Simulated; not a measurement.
## CaF2 with Na replacing Ca: Gradients around a point defect

Defect: Na replacing Ca, cell charge -1, 24 atoms; a supercell of CaF2 (fluorite type, Fm-3m) built from a measured structure from the Crystallography Open Database (COD), with the ions relaxed around the defect (PBE).

```cif
data_NaCa7F16
_symmetry_space_group_name_H-M 'Fm-3m'
_symmetry_Int_Tables_number 225
_cell_length_a 10.9240
_cell_length_b 10.9240
_cell_length_c 10.9240
_cell_angle_alpha 90.000
_cell_angle_beta 90.000
_cell_angle_gamma 90.000
loop_
_atom_site_label
_atom_site_type_symbol
_atom_site_symmetry_multiplicity
_atom_site_Wyckoff_symbol
_atom_site_fract_x
_atom_site_fract_y
_atom_site_fract_z
Na Na 4 a 0.0000 0.0000 0.0000
Ca2 Ca 24 d 0.2500 0.2500 0.0000
Ca8 Ca 4 b 0.5000 0.5000 0.5000
F9 F 32 f 0.1295 0.1295 0.1295
F12 F 32 f 0.6232 0.3768 0.3768
```

One atom of each set is listed; the run and its k-mesh use a cell of 24 atoms with edges of 7.72, 7.72, 7.72 Å.

All values are calculated (DFT, PBE, plane waves and PAW, scalar-relativistic, 420 eV cutoff, Γ-centred 3×3×3 k-points, Fermi–Dirac smearing 0.01 eV, cell charge -1), not measured.

V_zz is the principal component of the electric field gradient with the largest magnitude, η = (V_xx − V_yy)/V_zz and C_Q = eQV_zz/h.

Moments used: Q(23Na) = 104.0 mb; Q(43Ca) = -40.80 mb. A dash for C_Q marks nuclei without such a moment.

Problem. What gradients do the nuclei at and around the defect feel?

Solution. The run is not spin-polarised.

```csv
site,atoms alike,distance (Å),V_zz (10²¹ V/m²),η,C_Q (MHz)
Na,1,0.00,0.00,–,0
F9,8,2.45,-1.05,0.00,–
Ca2,6,3.86,0.88,0.15,-0.870
F12,8,4.53,-0.22,0.00,–
Ca8,1,5.46,0.00,–,0
```

In the pure host every site is cubic and has no gradient, so all of these come from the defect and its images.

The impurity has 8 F at 2.45 Å.

The defect repeats with the cell of 24 atoms, so it feels its images. Ca2, F12 and Ca8 lie about as near to a second image as to the first, so V_zz and η there (zeros too) aren't those beside a lone defect. The relaxation keeps the site symmetry m-3m of the start, so the impurity can't leave its site; a start off the site could end lower. A uniform background compensates the cell's charge.

The relaxation (3 steps) took 17 s of wall time (17 s of CPU time) and 0.71 GiB at its peak, on 1 thread of Intel Xeon 6975P-C (Granite Rapids) (x86_64; 16 cores open to the job, memory cap 2.5 GiB, no GPU), a shared host with a load of 0.3 a core.
